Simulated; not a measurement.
Method: DFT, r2SCAN, all-electron PAW with datasets made for the crystal, scalar-relativistic.

Each compound is held at the geometry listed; prototypes and MP cells needn't be known phases (conventional cell, sites, settings):

SbPd: P6_3/mmc, a = 4.11 Å, b = 4.11 Å, c = 5.64 Å, α = 90.00°, β = 90.00°, γ = 120.00°; Sb 2c (0.333 0.667 0.250), Pd 2a (0.000 0.000 0.000); MP-relaxed cell mp-1769; 9×9×6 k mesh, smearing 0.08 eV, no spin
NiSb: P6_3/mmc, a = 3.93 Å, b = 3.93 Å, c = 5.12 Å, α = 90.00°, β = 90.00°, γ = 120.00°; Ni 2a (0.000 0.000 0.000), Sb 2c (0.333 0.667 0.250); MP-relaxed cell mp-810; 10×10×7 k mesh, smearing 0.08 eV, no spin
SbS: P-1, a = 3.87 Å, b = 5.01 Å, c = 10.36 Å, α = 83.91°, β = 87.94°, γ = 89.42°; Sb 2i (0.269 0.808 0.421), S 2i (0.761 0.425 0.362); MP-relaxed cell mp-1065860; 10×8×4 k mesh, smearing 0.05 eV, no spin
TiSb: P6_3/mmc, a = 4.06 Å, b = 4.06 Å, c = 6.17 Å, α = 90.00°, β = 90.00°, γ = 120.00°; Ti 2a (0.000 0.000 0.000), Sb 2c (0.333 0.667 0.250); MP-relaxed cell mp-2187; 9×9×6 k mesh, smearing 0.08 eV, no spin

The contact density is the mean electron density over the nuclear volume; datasets are made for each crystal, so small differences are uncertain.

Semilocal functionals give too small gaps and can close them; gaps under 0.4 eV may also close off the mesh.

No spin–orbit coupling, which matters for the heavy atoms here.

Problem. Order by the contact density at Sb, relative to SbPd (P6_3/mmc), lowest value first.
A. SbPd (P6_3/mmc)
B. TiSb (P6_3/mmc)
C. SbS (P-1)
D. NiSb (P6_3/mmc)

Solution. B (-36 e/Å³), D (-21 e/Å³), A (0 e/Å³), C (+68 e/Å³).

Problem. Which would have the most positive 121Sb isomer shift?

Solution. TiSb (P6_3/mmc): for 121Sb the shift falls with the contact density, since the nucleus is smaller in its excited state.

Cost: 4 timed runs behind this (inputs of 4 atoms) needed 63 s to 2.2 min of wall time each, on one thread of AMD EPYC 7R43 (Zen 3), where recorded. Launch command of the longest: `dft run input.yaml --threads 1 --pin off --max-ram 4096MiB --backend cpu --events-out ev --progress --plain --runs-dir out`. Some hosts were shared, so the times are rough. The program was a development build.
